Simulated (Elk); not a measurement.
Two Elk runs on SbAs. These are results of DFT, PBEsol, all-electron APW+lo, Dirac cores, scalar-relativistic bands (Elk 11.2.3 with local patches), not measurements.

Command: `OMP_NUM_THREADS=1 elk` The run took 2.9 min on 1 thread of Arm Neoverse N1 (shared host), peak memory 0.11 GiB.

```
tasks
  0
  110
  115
  10
  21
  33
  43
  53

xctype
  22

rgkmax
  5.5

gmaxvr
  16

lmaxapw
  8

lmaxo
  8

lmaxi
  2

nrmtscf
  2.5

nempty
  8

epspot
  1e-06

epsengy
  1e-05

maxscl
  60

swidth
  0.0005

stype
  1

lradstp
  4

mixtype
  1

hmaxvr
  4

tforce
  .true.

sppath
  './'

avec
  3.90238356727 2.25304220302 7.00370649081
  -3.90238356727 2.25304220302 7.00370649081
  0.00000000000 -4.50608440606 7.00370649081

atoms
  2
  'Sb.in'
  1
  0.500000000000 0.500000000000 0.500000000000   0.000 0.000 0.000
  'As.in'
  1
  0.000000000000 0.000000000000 0.000000000000   0.000 0.000 0.000

ngridk
  10 10 10

wplot
  120 100 1
  -0.55 0.3

plot1d
  9 30
  0.0000000000 0.0000000000 0.0000000000
  0.5000000000 0.5000000000 0.5000000000
  0.7643424795 0.2356575205 0.5000000000
  0.5000000000 -0.2356575205 0.2356575205
  0.5000000000 -0.0000000000 0.0000000000
  0.0000000000 0.0000000000 0.0000000000
  0.3678287602 -0.3678287602 -0.0000000000
  0.6321712398 -0.0000000000 0.3678287602
  0.5000000000 -0.0000000000 0.5000000000

plot3d
  0 0 0
  1 0 0
  0 1 0
  0 0 1
  23 23 23
```

Muffin-tin radii in the species files: As 2.16, Sb 2.34 bohr.

This run converged; total energy -8740.2252 Ha, charge error 0.0037 e; sphere charges Sb1 48.12, As2 30.63 e; gap none; Sb1 core levels 1s 30264.9, 2s 4600.3, 2p1/2 4304.0, 2p3/2 4052.4, 3s 897.9, 3p1/2 776.8, 3p3/2 730.4, 3d3/2 516.3, 3d5/2 506.7, 4s 143.9, 4p1/2 102.9, 4p3/2 94.3 eV below the Fermi level; 22 SCF iterations.

A second input differs as follows:

```diff
@@ -5,7 +5,4 @@
   10
   21
-  33
-  43
-  53
 
 xctype
@@ -31,5 +28,5 @@
 
 nempty
-  8
+  0
 
 epspot
@@ -40,5 +37,5 @@
 
 maxscl
-  60
+  80
 
 swidth
@@ -96,10 +93,3 @@
   0.5000000000 -0.0000000000 0.5000000000
 
-plot3d
-  0 0 0
-  1 0 0
-  0 1 0
-  0 0 1
-  23 23 23
 
-
```

**Question.** What is wrong with it, and what happens?

**Answer.** The fault: no empty states. The run refused before any iteration.
```
Error(readinput): nempty <= 0 :    0.000000000
```
